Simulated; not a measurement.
# Gradients in Ta2O5 at several cell volumes

Reference cell: a COD entry, its atoms then relaxed with PBE in this cell.

Space group Pccm (No. 49); a = 3.6770, b = 6.2170, c = 7.7940 Å.

```
site  Wyckoff  site symmetry       x       y       z
 Ta1       2b          ..2/m  0.5000  0.5000  0.5000
 Ta3       2a          ..2/m  0.0000  0.0000  0.5000
  O5       4q            ..m  0.9986  0.6780  0.5000
  O9       2h            222  0.5000  0.5000  0.7500
 O11       2d          ..2/m  0.5000  0.0000  0.5000
 O13       2e            222  0.0000  0.0000  0.7500
```

One atom of each set is listed.

All values are calculated (DFT, PBE, plane waves and PAW (field gradients read without the response of the frozen cores, which leaves them typically 4 to 6 % off), scalar-relativistic, 420 eV cutoff, Γ-centred 6×4×3 k-points, Fermi–Dirac smearing 0.02 eV), not measured.

The cell is scaled uniformly, and the ions relax again at each size. Five of the sites with a gradient are followed.

**Question.** How do the gradients (10²¹ V/m²) respond?

**Answer.** 

```
V/V₀  Ta1 V_zz (η)  Ta3 V_zz (η)  O5 V_zz (η)   O9 V_zz (η)  O11 V_zz (η)
0.95   69.0 (0.81)  -51.1 (0.91)  6.26 (0.41)   2.77 (0.71)   7.61 (0.21)
0.96   67.9 (0.81)  -50.1 (0.91)  6.30 (0.44)   2.69 (0.83)   7.51 (0.18)
1.00   63.9 (0.80)  -46.5 (0.90)  6.44 (0.54)  -2.76 (0.71)   7.10 (0.03)
1.04   60.3 (0.79)  -43.1 (0.89)  6.58 (0.64)  -3.04 (0.35)   6.72 (0.13)
1.06   58.6 (0.79)  -41.5 (0.89)  6.63 (0.69)  -3.18 (0.20)   6.54 (0.21)
```

Logarithmic slopes d ln|V_zz|/d ln V over the series, for the sites that change steadily: Ta1 -1.5, Ta3 -1.9, O5 0.5, O11 -1.4. Point charges on a uniformly scaled lattice would give −1; atoms that shift within the cell as it changes, and charge that moves in the bonds, make the difference.

At this cell the PBE pressure is 8 GPa (principal stresses up to 16 GPa in size), so it isn't the equilibrium cell of PBE. The entry's cell may itself be off. This high-symmetry form of Ta2O5 is unstable when cold, to bending of the straight metal–oxygen–metal chains of this idealised model. The symmetry of the cell holds that distortion back, wholly or in part, and it would change the field gradients, the more the larger the distortion. Without spin–orbit coupling the gradients at and beside Ta can be off by some per cent, at some sites by more. With a gap of 0.3 eV on this mesh, the gradients can still move by some per cent as the k-mesh gets denser. On some sites the largest principal value moves to another axis along the series, and the sign of V_zz can flip with it.

Time and hardware: 5 timed runs behind this (inputs of 14 atoms) took 33 to 40 s of wall time each (median 33 s), on one thread of Intel Xeon Platinum 8488C (Sapphire Rapids). Launch command: `dft run input.yaml --threads 1 --pin off --max-ram 3072MiB --backend cpu --events-out ev --progress --plain --runs-dir out`. The hosts were shared with other jobs. The program was a development build.
